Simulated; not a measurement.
How fast does Co move in Mg?

Theory: DFT PBE, scalar-relativistic, plane waves, PAW. (420 eV cutoff, 3×3×3 k-mesh, Gaussian smearing of 0.10 eV, collinear spin)

Host crystal, relaxed:

```
Mg
1.0
     3.20885    0.00000    0.00000
    -1.60442    2.77894    0.00000
     0.00000    0.00000    5.14592
Mg
2
Cartesian
  0.0000 1.8526 1.2865
  1.6044 0.9263 3.8594
```

In a supercell of 18 host sites, Co trades places with a neighbouring Mg vacancy, moving 3.79 Å. Climbing-image nudged elastic band at fixed cell; the order of the saddle wasn't checked, and the small cell leaves errors of about a tenth of an eV.

```
image path (Å) E − E(0) (eV)
    0      0.00          0.000
    1      0.67          0.300
    2      1.34          0.797
    3      2.00          1.041
    4      2.67          0.797
    5      3.34          0.300
    6      4.01          0.000
```

Q: What are the barriers forward and back, and what attempt frequency does the shape suggest?

A: Forward 1.04 eV, back 1.04 eV, the ends being level. For a sinusoidal profile E_b sin²(πx/l), with the Co atom alone moving, ν = (1/l)√(E_b/2m) = 2.4×10¹² s⁻¹, within an order of magnitude of the customary 10¹³ s⁻¹; a true prefactor needs the vibrations at the minimum and at the saddle.

Q: With ν = 10¹³ s⁻¹, how often does the exchange happen at 300, 600 and 1000 K once atom and vacancy are neighbours, taking the host as solid throughout? Does that give the diffusivity?

A: k = ν exp(−E_b/k_BT):
| T (K) | k (1/s) | wait (s) |
| --- | --- | --- |
| 300 | 3.2×10⁻⁵ | 3.1×10⁴ |
| 600 | 1.8×10⁴ | 5.6×10⁻⁵ |
| 1000 | 5.6×10⁷ | 1.8×10⁻⁸ |

No. The atom can jump only when a vacancy is beside it, so where vacancies are thermal the activation energy of diffusion adds the vacancy's formation energy less any binding to Co; where doping, quenching or off-stoichiometry fixes their number, it doesn't. And repeated exchanges only swap the two back and forth: Co gets on when the vacancy moves round it by other jumps, which the correlation factor counts. An error of 0.1 eV in the barrier changes k by a factor of 48 at 300 K and 3.2 at 1000 K.

Cost: 1 run of about 89 core-minutes, on Intel Xeon Platinum 8375C (Ice Lake) (shared hosts).